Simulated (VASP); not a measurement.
# Ti2O (P-3m1) in VASP: further runs

Runs on Ti2O. Level: PBE. Tasks: single point.

All numbers are computed with VASP 6.6.1; they aren't measurements. Logs are shortened: lines on timing, memory, paths and dates and some standing lists are left out, and cuts for length are marked.

### Step 1. Starting point

It takes space group P-3m1 (No. 164, trigonal). Conventional cell: a = 2.919 Å, b = 2.919 Å, c = 4.713 Å, α = 90.00°, β = 90.00°, γ = 120.00°. Around Ti (site symmetry 3m) lie 3 O at 2.14 Å. Around O (site symmetry -3m) lie 6 Ti at 2.14 Å.

### Step 2. Single point, PBE

Input file INCAR:

```
ADDGRID = F ; ALGO = Normal
EDIFF = 1E-6 ; ENCUT = 800
GGA = PE ; ISIF = 2
ISMEAR = 0 ; LASPH = T
LCHARG = F ; LREAL = F
LWAVE = F ; NELM = 100
PREC = Accurate ; SIGMA = 0.05
```

Input file KPOINTS:

```
k-points
0
Gamma
  9 9 5
```

Input file POSCAR:

```
Ti2O
1.0
    2.9194000000      0.0000000000      0.0000000000
   -1.4597000000      2.5282745638      0.0000000000
    0.0000000000      0.0000000000      4.7130000000
Ti O
2 1
Direct
    0.3333333333      0.6666666667      0.7212600000
    0.6666666667      0.3333333333      0.2787400000
    0.0000000000      0.0000000000      0.0000000000
```

Potentials or basis: VASP PAW PBE potentials, release 64 (Ti_sv, O_h).

Started as:

```console
> cat potpaw_PBE.64/Ti_sv/POTCAR potpaw_PBE.64/O_h/POTCAR > POTCAR
> mpirun -np 1 vasp_std > vasp.out
```

OUTCAR:

```text
EDIFF = 1E-6
   ENCUT = 800
   GGA = PE
   ISIF = 2
   ISMEAR = 0
   LASPH = T
   LREAL = F
   NELM = 100
   PREC = Accurate

 Found     50 irreducible k-points:

 Following reciprocal coordinates:
            Coordinates               Weight
  0.000000  0.000000  0.000000      1.000000
  0.111111  0.000000  0.000000      6.000000
  0.222222 -0.000000  0.000000      6.000000
  0.333333  0.000000  0.000000      6.000000
  0.444444 -0.000000  0.000000      6.000000
  0.111111  0.111111  0.000000      6.000000
   k-points           NKPTS =     50   k-points in BZ     NKDIM =     50   number of bands    NBANDS=     19
   number of dos      NEDOS =    301   number of ions     NIONS =      3
   total plane-waves  NPLWV =  37632
   dimension x,y,z NGX =    28 NGY =   28 NGZ =   48
   dimension x,y,z NGXF=    56 NGYF=   56 NGZF=   96
   ions per type =               2   1
   NGX,Y,Z   is equivalent  to a cutoff of  15.94, 15.94, 16.93 a.u.
   NGXF,Y,Z  is equivalent  to a cutoff of  31.89, 31.89, 33.86 a.u.
 SYSTEM =  unknown system
   PREC   = accura    normal or accurate (medium, high low for compatibility)
   ISTART =      0    job   : 0-new  1-cont  2-samecut
   ICHARG =      2    charge: 1-file 2-atom 10-const
   ISPIN  =      1    spin polarized calculation?
   LNONCOLLINEAR =      F non collinear calculations
   LSORBIT =      F    spin-orbit coupling
   LASPH  =      T    aspherical Exc in radial PAW
   ENCUT  =  800.0 eV  58.80 Ry    7.67 a.u.   6.73  6.73 10.87*2*pi/ulx,y,z
   NELM   =    100;   NELMIN=  2; NELMDL= -5     # of ELM steps
   EDIFF  = 0.1E-05   stopping-criterion for ELM
[... 12 lines left out ...]
   EMIN   =  10.00;   EMAX   =-10.00  energy-range for DOS
   EFERMI =   0.00;   METHOD = LEGACY
   ISMEAR =     0;   SIGMA  =   0.05  broadening in eV -4-tet -1-fermi 0-gaus
   EFERMI_NEDOS =   21; number of points for ismear=-14 and -15
   IALGO  =     38    algorithm
[... 12 lines left out ...]
   LRPA    =     F    only Hartree local field effects (RPA)
 non-spin polarized calculation
 Gauss-broadening in eV      SIGMA  =   0.05
  energy-cutoff  :      800.00
  volume of cell :       34.79
 maximum number of plane-waves:      1805
 NGX is ok and might be reduce to    28
   NGX = 13   NGY = 13   NGZ = 21

 number of electron      30.0000002 magnetization

 Free energy of the ion-electron system (eV)
  ---------------------------------------------------
  ext. energy  EPLUGINS =         0.00000000
  ---------------------------------------------------
  free energy    TOTEN  =       -25.93496022 eV

  energy without entropy =      -25.93421489  energy(sigma->0) =      -25.93458755

 E-fermi :  10.6714     XC(G=0): -12.5221

 val. band max:       10.6335833850   @ k =   0.3333   0.1111   0.4000
 cond. band min:      10.7331881408   @ k =   0.4444   0.1111   0.4000
 fundamental gap:      0.0996047557
 Fermi energy:        10.6713734699

 k-point     1 :       0.0000    0.0000    0.0000
  band No.  band energies     occupation
      1     -46.5058      2.00000
      2     -46.3253      2.00000
      3     -23.2325      2.00000
      4     -22.4581      2.00000
      5     -22.4581      2.00000
      6     -22.3467      2.00000
      7     -22.3329      2.00000
      8     -22.3329      2.00000
      9     -10.4155      2.00000
     10       3.0643      2.00000
     11       4.9143      2.00000
     12       4.9143      2.00000
     13       6.9232      2.00000
     14      10.2232      2.00000
     15      11.0368      0.00000
     16      11.1115      0.00000
     17      11.1115      0.00000
     18      11.5973      0.00000
     19      11.5973      0.00000

 k-point     2 :       0.1111    0.0000    0.0000
  band No.  band energies     occupation
      1     -46.4914      2.00000
      2     -46.3205      2.00000
      3     -23.1948      2.00000
      4     -22.5403      2.00000
      5     -22.4808      2.00000
      6     -22.4044      2.00000
      7     -22.3392      2.00000
      8     -22.3388      2.00000
      9     -10.3493      2.00000
     10       3.1918      2.00000
     11       4.4150      2.00000
     12       4.8599      2.00000
     13       7.3428      2.00000
     14       9.6699      2.00000
     15      10.9203      0.00000
     16      11.1809      0.00000
     17      11.4323      0.00000
     18      11.6359      0.00000
     19      11.8521      0.00000

 k-point     3 :       0.2222   -0.0000    0.0000
  band No.  band energies     occupation
      1     -46.4534      2.00000
      2     -46.3100      2.00000
      3     -23.0947      2.00000
      4     -22.7222      2.00000
      5     -22.5692      2.00000
      6     -22.5345      2.00000
      7     -22.3605      2.00000
      8     -22.3570      2.00000
      9     -10.1903      2.00000
     10       3.4541      2.00000
     11       3.5647      2.00000
     12       4.7095      2.00000
     13       7.9808      2.00000
     14       9.1673      2.00000
     15      10.2990      2.00000
     16      11.3828      0.00000
     17      11.7896      0.00000
     18      12.1623      0.00000
     19      12.3240      0.00000

 k-point     4 :       0.3333    0.0000    0.0000
  band No.  band energies     occupation
      1     -46.4057      2.00000
      2     -46.3021      2.00000
      3     -22.9807      2.00000
      4     -22.9246      2.00000
      5     -22.7137      2.00000
      6     -22.5915      2.00000
      7     -22.4212      2.00000
      8     -22.3811      2.00000
      9     -10.0241      2.00000
     10       2.8483      2.00000
     11       3.6723      2.00000
     12       4.5256      2.00000
     13       8.0864      2.00000
     14       9.1592      2.00000
     15      10.0531      2.00000
     16      11.8246      0.00000
     17      11.9087      0.00000
     18      12.8968      0.00000
     19      12.9351      0.00000

 k-point     5 :       0.4444   -0.0000    0.0000
  band No.  band energies     occupation
      1     -46.3684      2.00000
      2     -46.3030      2.00000
      3     -23.0578      2.00000
      4     -22.9552      2.00000
      5     -22.7095      2.00000
      6     -22.6272      2.00000
      7     -22.5034      2.00000
      8     -22.3981      2.00000
      9      -9.9239      2.00000
     10       2.4693      2.00000
     11       3.7438      2.00000
     12       4.4022      2.00000
     13       7.8755      2.00000
     14       9.2567      2.00000
     15      10.1551      2.00000
     16      11.9057      0.00000
     17      12.2642      0.00000
     18      13.5699      0.00000
     19      13.5746      0.00000

 k-point     6 :       0.1111    0.1111    0.0000
  band No.  band energies     occupation
      1     -46.4652      2.00000
      2     -46.3129      2.00000
      3     -23.1256      2.00000
      4     -22.6460      2.00000
      5     -22.5863      2.00000
      6     -22.4625      2.00000
      7     -22.3675      2.00000
      8     -22.3486      2.00000
      9     -10.2373      2.00000
     10       3.3899      2.00000
     11       3.8073      2.00000
     12       4.7278      2.00000
     13       7.8489      2.00000
     14       9.2362      2.00000
     15      10.4180      2.00000
     16      11.4148      0.00000
     17      11.6596      0.00000
     18      11.9495      0.00000
     19      12.2544      0.00000

 [... further k-points ...]
[... 5 lines left out ...]
  --------------------------------------------------------------------------------------
  -------------------------------------------------------------------------------------
  Total        1.8554405      1.8554405      3.0607685      0.0000000      0.0000000      0.0000000
  in kB       85.4559566     85.4559565    140.9697038      0.0000000      0.0000000      0.0000000
  external PRESSURE =     103.9605390 kB  Pullay stress =       0.0000000 kB

 VOLUME and BASIS-vectors are now :
 -----------------------------------------------------------------------------
  energy-cutoff  :      800.00
  volume of cell :       34.79
      direct lattice vectors                 reciprocal lattice vectors
     2.919400000  0.000000000  0.000000000     0.342536138  0.197763331  0.000000000
    -1.459700000  2.528274564  0.000000000     0.000000000  0.395526662  0.000000000
     0.000000000  0.000000000  4.713000000     0.000000000  0.000000000  0.212179079

 POSITION                                       TOTAL-FORCE (eV/Angst)
 -----------------------------------------------------------------------------------
     -0.00000      1.68552      3.39930         0.000000     -0.000000      1.092612
      1.45970      0.84276      1.31370        -0.000000      0.000000     -1.092612
      0.00000      0.00000      0.00000         0.000000      0.000000      0.000000
 -----------------------------------------------------------------------------------
    total drift:                                0.000000     -0.000000     -0.000000

  FREE ENERGIE OF THE ION-ELECTRON SYSTEM (eV)
  ---------------------------------------------------
  free  energy   TOTEN  =       -25.9349602181 eV

  energy  without entropy=      -25.9342148886  energy(sigma->0) =      -25.93458755
```

Run time: 28 s. Hardware: 1 thread of Intel Xeon 6975P-C (Granite Rapids), shared host; peak memory 0.21 GiB.

These settings aren't checked as converged: the numbers below hold their error.

What came out:

- Free energy: -25.9350 eV
- Largest force: 1.093 eV/Å
- Band gap on the k mesh: none (metal or under the smearing width)

Caveat: the cutoff is under 1.25 times the usual one of these potentials, so pressure, stress and relaxed cells hold a basis-set (Pulay) error; semilocal functionals often make such compounds metallic where correlation or magnetic order opens a gap, which also shifts bond lengths; forces of over 1 eV/Å show positions far from the minimum, so gaps and moduli don't describe the material at rest.

### Step 3. Single point, PBE

INCAR is that of step 2.

KPOINTS is that of step 2.

Input file POSCAR:

```
Ti2O
1.0
    2.9194000000      0.0000000000      0.0000000000
   -1.4597000000      2.5282745638      0.0000000000
    0.0000000000      0.0000000000      4.7130000000
Ti O
2 1
Direct
    0.3122740000      0.6520910000      0.7058380000
    0.6844540000      0.3305170000      0.2873400000
   -0.0178690000     -0.0046390000      0.0063140000
```

Potentials or basis: VASP PAW PBE potentials, release 64 (Ti_sv, O_h).

Started as:

```console
> cat potpaw_PBE.64/Ti_sv/POTCAR potpaw_PBE.64/O_h/POTCAR > POTCAR
> mpirun -np 1 vasp_std > vasp.out
```

Run time: 2 min. Hardware: 1 thread of Intel Xeon 6975P-C (Granite Rapids), shared host; peak memory 0.35 GiB.

These settings aren't checked as converged: the numbers below hold their error.

What came out:

```yaml
Free_energy: -25.6889 eV
Largest_force: 2.861 eV/Å
Band_gap_on_the_k_mesh: none (metal or under the smearing width)
```

Caveat: the cutoff is under 1.25 times the usual one of these potentials, so pressure, stress and relaxed cells hold a basis-set (Pulay) error; semilocal functionals often make such compounds metallic where correlation or magnetic order opens a gap, which also shifts bond lengths.

### Step 4. Single point, PBE

Changes to INCAR since step 3:

```diff
@@ -1,3 +1,3 @@
 ADDGRID = F ; ALGO = Normal
-EDIFF = 1E-6 ; ENCUT = 800
+EDIFF = 1E-6 ; ENCUT = 1100
 GGA = PE ; ISIF = 2
```

Input file KPOINTS:

```
k-points
0
Gamma
  8 8 4
```

Input file POSCAR:

```
Ti2O
1.0
    2.9194000000      0.0000000000      0.0000000000
   -1.4597000000      2.5282745638      0.0000000000
    0.0000000000      0.0000000000      4.7130000000
Ti O
2 1
Direct
    0.3333333333      0.6666666667      0.7212600000
    0.6666666667      0.3333333333      0.2787400000
    0.0000000000      0.0000000000      0.0000000000
```

Started as:

```console
> cat potpaw_PBE.64/Ti_sv/POTCAR potpaw_PBE.64/O_h/POTCAR > POTCAR
> mpirun -np 1 vasp_std > vasp.out
```

Wall time 28 s (1 thread of Intel Xeon 6975P-C (Granite Rapids), shared host); peak memory 0.26 GiB.

The run converged, but some of its settings lie outside the range that counts as converged, so its numbers aren't taken as properties of the crystal.

What came out:

```yaml
Free_energy: -25.9294 eV
Pressure: 12.2 GPa
Largest_force: 1.076 eV/Å
Band_gap_on_the_k_mesh: none (metal or under the smearing width)
```

Caveat: semilocal functionals often make such compounds metallic where correlation or magnetic order opens a gap, which also shifts bond lengths; forces of over 1 eV/Å show positions far from the minimum, so gaps and moduli don't describe the material at rest.
